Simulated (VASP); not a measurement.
# LuH2 under changes of volume

One of the cells (10.837 Å³/atom); the others are scaled copies at fixed shape and fractional positions:

```
Lu H
1.0
     0.00000    2.53317    2.53317
     2.53317    0.00000    2.53317
     2.53317    2.53317    0.00000
Lu H
1 2
Direct
  0.00000 0.00000 0.00000
  0.75000 0.75000 0.75000
  0.25000 0.25000 0.25000
```

```yaml
Program: VASP 6.6.1
Functional: PBE
Potentials_or_basis: VASP PAW PBE potentials, release 64 (Lu, H)
Cutoff: 520 eV
k_mesh: 9 × 9 × 9
Occupations: fermi-dirac, width 0.05 eV
Spin: no spin polarisation
```

| volume (Å³/atom) | energy over the lowest point (meV/atom) | pressure (GPa) |
| --- | --- | --- |
| 9.987 | ? | ? |
| 10.199 | 3.56 | 3.6 |
| 10.412 | 0.00 | 1.5 |
| 10.837 | 0.55 | -2.1 |
| 11.049 | 4.19 | -3.7 |
| 11.262 | 9.80 | -5.1 |

What does the run at 9.987 Å³/atom give?

Energy over the lowest point 10.02 meV/atom; pressure 5.9 GPa.

Worked out: A Birch-Murnaghan fit of order 3 (a polynomial in V^(-2/3)) to the other rows has its minimum at 10.60 Å³/atom with B0 = V·E''(V) = 91 GPa and B' = 3.9. It gives 10.01 meV/atom at 9.987 Å³/atom, against the run's 10.02, and -dE/dV = 6.0 GPa, against 5.9.

Energies are extrapolated to zero smearing.

Time and hardware: 5 timed runs behind this (PBE equation of state; inputs of 3 atoms) took 19 to 20 s of wall time each (median 19 s), on one MPI rank of Intel Xeon Platinum 8559C (Emerald Rapids). Launch command: `mpirun -np 1 vasp_std > vasp.out`. The hosts were shared, so the times are rough.
